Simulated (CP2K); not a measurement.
Runs of CP2K 2026.2 on ThIn3. It takes space group Pm-3m (No. 221, cubic). The conventional cell has a = 4.960 Å, b = 4.960 Å, c = 4.960 Å, α = 90.00°, β = 90.00°, γ = 90.00°. Th (site symmetry m-3m) has 12 In at 3.51 Å as nearest neighbours. In (site symmetry 4/mmm) has 4 Th at 3.51 Å and 8 In at 3.51 Å as nearest neighbours. 

| task | level | potentials or basis | cell | k mesh | smearing | EPS_DEFAULT | k points reduced by the point group | mesh centred on Gamma | NGRIDS | ADDED_MOS | other keys | gap on the mesh (eV) | pressure (GPa) |
| --- | --- | --- | --- | --- | --- | --- | --- | --- | --- | --- | --- | --- | --- |
| single point | PBE | GTH_POTENTIALS Th GTH-PBE-q12; POTENTIAL_UZH In GTH-PBE-q13; TZVP-MOLOPT-SR-GTH, TZVP-MOLOPT-PBE-GTH basis | as given | 6 × 6 × 6 | fermi-dirac 0.05 eV | 1.0E-10 | yes | yes | 5 | [19] | - | none | -6.2 |
| single point | PBE | GTH_POTENTIALS Th GTH-PBE-q12; POTENTIAL_UZH In GTH-PBE-q13; TZVP-MOLOPT-SR-GTH, TZVP-MOLOPT-PBE-GTH basis | atoms moved at random, drawn with an rms of 0.05 Å | 6 × 6 × 6 | fermi-dirac 0.05 eV | 1.0E-10 | yes | yes | 4 | [19] | - | none | -6.2 |
| single point | RPBE+D3(BJ)+ATM | GTH_POTENTIALS Th GTH-PBE-q12, In GTH-PBE-q13; DZVP-MOLOPT-SR-GTH basis | as given | 6 × 6 × 6 | fermi-dirac 0.05 eV | 1.0E-9 | - | yes | 5 | [19] | r_cutoff = 30 | none | (a) |
| single point | PBEsol | GTH_POTENTIALS Th GTH-PBE-q12, In GTH-PBE-q13; DZVP-MOLOPT-SR-GTH basis | as given | 4 × 4 × 4 | fermi-dirac 0.01 eV | 1.0E-9 | - | yes | 5 | [19] | - | none | -8.9 |
| single point | PBEsol | GTH_POTENTIALS Th GTH-PBE-q12, In GTH-PBE-q13; DZVP-MOLOPT-SR-GTH basis | as given | 4 × 4 × 4 | fermi-dirac 0.01 eV | 1.0E-9 | yes | yes | 5 | [19] | - | none | -8.9 |
| atomic charges | RPBE+D4 | GTH_POTENTIALS Th GTH-PBE-q12; POTENTIAL_UZH In GTH-PBE-q13; DZVP-MOLOPT-SR-GTH, DZVP-MOLOPT-PBE-GTH basis | as given | 6 × 6 × 6 | gaussian 0.2 eV | 1.0E-9 | yes | yes | 4 | [19] | - | none | -7.9 |
| single point | revTPSS | GTH_POTENTIALS Th GTH-PBE-q12; POTENTIAL_UZH In GTH-SCAN-q13; DZVP-MOLOPT-SR-GTH basis | as given | 6 × 6 × 6 | methfessel-paxton 0.1 eV | 1.0E-9 | yes | - | 5 | [11] | added_mos = [11]; gamma_centred = no; xc_deriv = SPLINE2_SMOOTH; … | none | -8.4 |
| band structure | PBEsol+D3 | GTH_POTENTIALS Th GTH-PBE-q12, In GTH-PBE-q13; DZVP-MOLOPT-SR-GTH basis | as given | 6 × 6 × 6 | fermi-dirac 0.005 eV | 1.0E-9 | yes | - | 5 | [19] | width = 0.005; gamma_centred = no | none | -9.5 |

Alike in all rows: no spin polarisation.

Estimate the missing entries.

(a) -22.8.

Caveats: spin-orbit coupling is left out, which moves the levels of the heavy elements; the basis of atomic orbitals isn't converged, which shifts pressures, moduli and gaps; the potentials were made for another functional, which shifts forces and pressure (some runs); pairwise dispersion overbinds metals, which lowers pressure and volume (some runs); so large a pressure means that the cell lies far from this level's equilibrium, or that cutoff or potentials fall short (some runs).

A k mesh can miss the band edges, and the runs leave out spin-orbit coupling on In, Th.

A gap of «none» marks a metal or a gap under the smearing width.

Timing: 8 timed runs behind this (inputs of 4 atoms) needed 72 s to 3.8 min of wall time each (median 2 min), on 2 threads of Arm Neoverse V1. For example: PBEsol single point (2 runs), 72 to 74 s each; PBEsol+D3 band structure, 76 s; PBE single point (2 runs), 2.2 to 3.5 min each; revTPSS single point, 3.8 min. Launch command of the longest: `OMP_NUM_THREADS=2 cp2k.psmp -i thin3_scf.inp -o thin3_scf.out`. The times give a sense of scale, and aren't a controlled comparison. The hosts were shared with other jobs.
